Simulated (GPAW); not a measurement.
**FeCu: single point with LDA**

FeCu:

```
CELL_PARAMETERS angstrom
1.43827 -1.98793 0.00000
1.43827 1.98793 0.00000
0.00000 0.00000 4.13814
ATOMIC_POSITIONS crystal
Cu 0.50000 0.50000 0.50000
Fe 0.00000 0.00000 0.00000
```

The cell comes from a database or a generator and needn't be the stable form of this composition.

- Program: GPAW 26.7.0
- Task: single point
- Functional: LDA
- Potentials or basis: the program's PAW data sets (release 1.2.1) made for this functional
- Cutoff: 600 eV
- Basis: pw
- k mesh: 9 × 9 × 5
- Occupations: fermi-dirac, width 0.05 eV
- Spin: collinear spin, random start
- Starting moments: [0.0, 0.49] μB

```
Pressure               : -14.7 GPa
Band gap on the k mesh : none (metal or under the smearing width)
Net moment             : 2.40 μB per cell
Site moments           : Cu +0.07; Fe +2.31 μB
```

Stress tensor (GPa, compression positive):
```
-15.52   0.00   0.00
  0.00 -15.99   0.00
  0.00   0.00 -12.67
```

Levels at points of the mesh, in eV from the Fermi level:
Spin up:
```tsv
k point	band 9	band 10	band 11	band 12	band 13	band 14
(0.00, 0.00, 0.00)	-1.07	-0.99	-0.69	-0.61	5.08	8.05
```
Spin down:
| k point | band 4 | band 5 | band 6 | band 7 | band 8 | band 9 | band 10 | band 11 | band 12 | band 13 |
| --- | --- | --- | --- | --- | --- | --- | --- | --- | --- | --- |
| (0.00, 0.00, 0.00) | -2.62 | -2.42 | -2.14 | -1.45 | -1.15 | -0.42 | 1.27 | 1.39 | 1.50 | 6.00 |

Wall time 67 s on 1 thread of Arm Neoverse V2 (shared host), peak memory 0.18 GiB.

Caveat: with these Cu and Au data sets, volumes or pressures lay over 1.5 % or 2 GPa off other programs in two to four cells of ten.
